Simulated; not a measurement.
## CuCl2: the effect of functional

The system is CuCl2.

```
Cu Cl
1.0
    -2.22438    2.22438    6.76719
     2.22438   -2.22438    6.76719
     2.22438    2.22438   -6.76719
Cu Cl
1 2
Direct
  0.00000 0.00000 0.00000
  0.00000 0.50000 0.50000
  0.50000 0.00000 0.50000
```

Measurements of this composition are mostly on another form, of space group No. 12.

The cell isn't the ideal one: volume scaled by 0.96.

Alike in all runs:

```yaml
Program: an electronic-structure code
Task: single point
Potentials_or_basis: built-in PAW
k_mesh: 8 × 8 × 8
Occupations: fermi-dirac, width 0.05 eV
Spin: no spin polarisation
```

```tsv
functional	cutoff	pressure (GPa)
LDA	420 eV (not typed: the program's choice for these potentials)	?
PBEsol	420 eV (not typed: the program's choice for these potentials)	0.0
r2SCAN	500 eV (not typed: the program's choice for these potentials)	0.8
```

**Question.** What does the run with functional LDA give?

**Answer.** Pressure -1.0 GPa.

Caveats: an odd number of electrons without spin polarisation forces a metal; a magnetic or distorted state may lie lower; the run has no spin polarisation; the PAW data sets come from PBE, with cores solved anew for the run's functional, which leaves a small shift of forces and pressure.

Wall-clock times with 3 atoms in the input: LDA single point, 7.7 s; PBEsol single point, 11 s; r2SCAN single point, 28 s. They ran on one thread of Intel Xeon at 2.3 GHz. Each time covers all that its run computed. The hosts were shared, so the times are rough. The program was a development build.
